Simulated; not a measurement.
# Sr2SnO4: what symmetry allows forces and stress to be

```
CELL_PARAMETERS angstrom
-2.01806 2.05445 6.33861
2.01806 -2.05445 6.33861
2.01806 2.05445 -6.33861
ATOMIC_POSITIONS crystal
Sr 0.36828 0.35518 0.01311
Sr 0.65793 0.64482 0.01311
Sn 0.97161 0.00000 0.97161
O 0.15788 0.15567 0.00221
O 0.84654 0.84433 0.00221
O 0.00771 0.50000 0.50771
O 0.49005 0.00000 0.49005
```

Method: DFT r2SCAN, scalar-relativistic, plane waves, PAW.

Settings: cutoff 500 eV, Γ-centred mesh 8×8×8 on the computed 7-atom cell, Gaussian smearing of 0.02 eV; no spin polarisation.

This distorted cell has space group Imm2, with 4 operations.

**Question.** Without a calculation: in which directions can each atom feel a force?

**Answer.** A force must be left unchanged by every operation that keeps its atom in place, so it lies in the space that those operations leave fixed. Atoms that the group maps onto each other feel forces of one size.
```tsv
atom	site symmetry	operations at the site	equivalent to atom	allowed force (Cartesian)
Sr1	m..	2	1	in the plane normal to (1.00, 0.00, 0.00)
Sr2	m..	2	1	in the plane normal to (1.00, 0.00, 0.00)
Sn3	mm2	4	3	along (0.00, 1.00, 0.00)
O4	m..	2	4	in the plane normal to (1.00, 0.00, 0.00)
O5	m..	2	4	in the plane normal to (1.00, 0.00, 0.00)
O6	mm2	4	6	along (0.00, 1.00, 0.00)
O7	mm2	4	7	along (0.00, 1.00, 0.00)
```

That leaves 7 independent force components of 21, tied by 1 condition that the forces sum to zero, so 6 remain. A relaxation in this cell that keeps the symmetry moves the atoms in these directions alone.

**Question.** And the stress tensor?

**Answer.** It must be invariant under the point group, which leaves 3 independent components: yz, xz, xy vanish.

**Question.** Do the computed values obey this?

**Answer.** Yes. Forces (eV/Å):
```
Sr1  0.000 -0.384 -0.094
Sr2  0.000 -0.384  0.094
Sn3  0.000  2.056  0.000
O4   0.000 -0.195  1.943
O5   0.000 -0.195 -1.943
O6   0.000 -0.290  0.000
O7   0.000 -0.607  0.000
```

Stress (GPa, compression positive, xx yy zz yz xz xy): 1.41 -1.01 4.69 0.00 0.00 0.00. The program imposes the same operations on density, forces and stress, so this confirms the analysis and is no independent test of the calculation.

Cost: 1 run of about 1.1 core-minutes, on Arm Neoverse V2 (shared hosts).